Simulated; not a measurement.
The cell is COD entry 1523505, as deposited and not checked against the literature; nothing was relaxed. The listed cell was then made from it by scaling, straining or moving an atom.

An input for HfOs: DFT, PBE, all-electron LAPW, scalar-relativistic.

```yaml
crystal:
  lattice:
    - [3.2921077997, 0.0, 0.0]
    - [0.0, 3.2921077997, 0.0]
    - [0.0, 0.0, 3.2921077997]
  atoms:
    - { symbol: Hf, position: [0.0, 0.0, 0.0] }
    - { symbol: Os, position: [0.5, 0.5, 0.5] }
kpoints:
  mp_grid: { grid: [13, 13, 13] }
scf:
  occupations: { method: fermi_dirac, width: 0.08 }
hamiltonian:
  xc: pbe
  pseudopotentials: { kind: all_electron, lapw: { basis_error: 0.0005 } }
output:
  forces: true
  stress: true
  eigenvalues: true
```

The results part of the log:

```
SCF 1 converged in 11 iterations: F = -879677.455977 eV  dr2 = 1.64e-8
SCF converged after 11 iterations
Free energy (F): -879677.455977 eV
Harris-Foulkes:  -879677.455977 eV  (|F-HF|=3.56e-8)
Internal energy: -879677.448297 eV  (E = F + TS)
E sigma→0 (E₀):  -879677.452137 eV
Entropy (-TS):   -0.007680 eV (-3.840 meV/atom)
Fermi energy:    25.298993 eV
--- Per-component energies (eV) ---
  E_band       = -6450.391387
  E_kinetic    = 985788.136723
  E_xc         = -17674.300479
  E_electrostatic = -1847791.284540  (all electrons and nuclei)
  E_smearing   = -0.007680  (= −TS)
  E_closure    = 0.000000  (closes the sum)
  E_atoms      = -879657.832332  (free atoms, spherical and without spin; not in F)
  Σ components = -879677.455977   (vs F -879677.455977, Δ=0.00e0)
  Basis errors (estimates in eV, not in F): energy 1.3e-4 per atom: plane waves 1.1e-4 (5.6e-5 summed), levels above the bands 8.6e-66, relativity 3.8e-8, radial functions 1.8e-5, core shells 2.9e-7; eigenvalues (radial functions only) 1.2e-6; not estimated: angular momenta, meshes, grids; target (lapw.basis_error) 5.0e-4; muffin-tin radii Hf 1.448 Å, Os 1.403 Å
--- Forces (eV/Å), atoms counted from 1 ---
  atom   1  Hf    -0.00000000     0.00000000     0.00000000
  atom   2  Os    -0.00000000     0.00000000     0.00000000
  max |Σ_I F_I| component: 1.45e-29 eV/Å
--- Stress (GPa, compression-positive) ---
       -5.954093       0.000000       0.000000
        0.000000      -5.954093       0.000000
        0.000000       0.000000      -5.954093
  P = ⅓ Tr σ = -5.9541 GPa (-59.541 kbar)
--- Band table (eV; the first three rows and the last of 84) ---
  k-point 0: bands = ["-348.0993", "-348.0993", "-348.0993", "-241.6714", "-241.6714", "-241.5903", "-241.5903", "-241.5903", "-175.9749", "-175.9749", "-175.9613", "-175.9613", "-175.9613", "-60.5478", "-36.5532", "-21.2078", "-21.2078", "-21.2078", "-21.1622", "-21.1622", "-21.1622", "-21.1051", "-19.9528", "-19.9528", "-19.9528", "-5.1004", "-5.1004", "-5.1004", "13.5111", "13.5111", "13.5111", "13.5190", "13.5190", "13.5190", "13.5332", "16.6185", "20.3999", "20.3999", "23.8778", "23.8778", "23.8778", "27.7805", "27.7805", "31.0960", "31.0960", "31.0960", "33.0366", "33.0366", "33.0366", "39.5465"]
  k-point 1: bands = ["-348.0993", "-348.0993", "-348.0993", "-241.6714", "-241.6714", "-241.5903", "-241.5903", "-241.5903", "-175.9749", "-175.9749", "-175.9613", "-175.9613", "-175.9613", "-60.5477", "-36.5525", "-21.2079", "-21.2078", "-21.2078", "-21.1622", "-21.1622", "-21.1622", "-21.1051", "-19.9566", "-19.9523", "-19.9523", "-5.1205", "-5.0999", "-5.0999", "13.5097", "13.5117", "13.5117", "13.5168", "13.5193", "13.5193", "13.5323", "16.7471", "20.4614", "20.4922", "23.8593", "23.8593", "23.9180", "27.6133", "27.8305", "30.4104", "30.4104", "30.9976", "32.5630", "33.8583", "33.8583", "39.9698"]
  k-point 2: bands = ["-348.0993", "-348.0993", "-348.0993", "-241.6714", "-241.6714", "-241.5903", "-241.5903", "-241.5903", "-175.9749", "-175.9749", "-175.9613", "-175.9613", "-175.9613", "-60.5474", "-36.5507", "-21.2081", "-21.2077", "-21.2077", "-21.1622", "-21.1621", "-21.1621", "-21.1051", "-19.9670", "-19.9509", "-19.9509", "-5.1757", "-5.0984", "-5.0984", "13.5061", "13.5108", "13.5124", "13.5124", "13.5210", "13.5210", "13.5299", "17.1240", "20.6428", "20.7461", "23.8124", "23.8124", "24.0339", "27.1537", "27.9331", "29.3487", "29.3487", "30.7248", "31.5573", "35.3274", "35.3274", "40.3106"]
  k-point 83: bands = ["-348.0993", "-348.0993", "-348.0993", "-241.6714", "-241.6714", "-241.5903", "-241.5903", "-241.5903", "-175.9749", "-175.9749", "-175.9613", "-175.9613", "-175.9613", "-60.5420", "-36.5166", "-21.2089", "-21.2089", "-21.2089", "-21.1617", "-21.1617", "-21.1617", "-21.1053", "-20.0083", "-20.0081", "-20.0081", "-5.3626", "-5.3626", "-5.3613", "13.5050", "13.5050", "13.5050", "13.5069", "13.5340", "13.5340", "13.5342", "22.1427", "22.2704", "22.2704", "23.3578", "23.4263", "23.4263", "26.0113", "26.0113", "29.6104", "31.2275", "31.2275", "33.3487", "35.4824", "35.6848", "35.6848"]
```

Cost: the run behind this (2 atoms in its input) took 78 s on one thread (processor not recorded). The program was a development build.
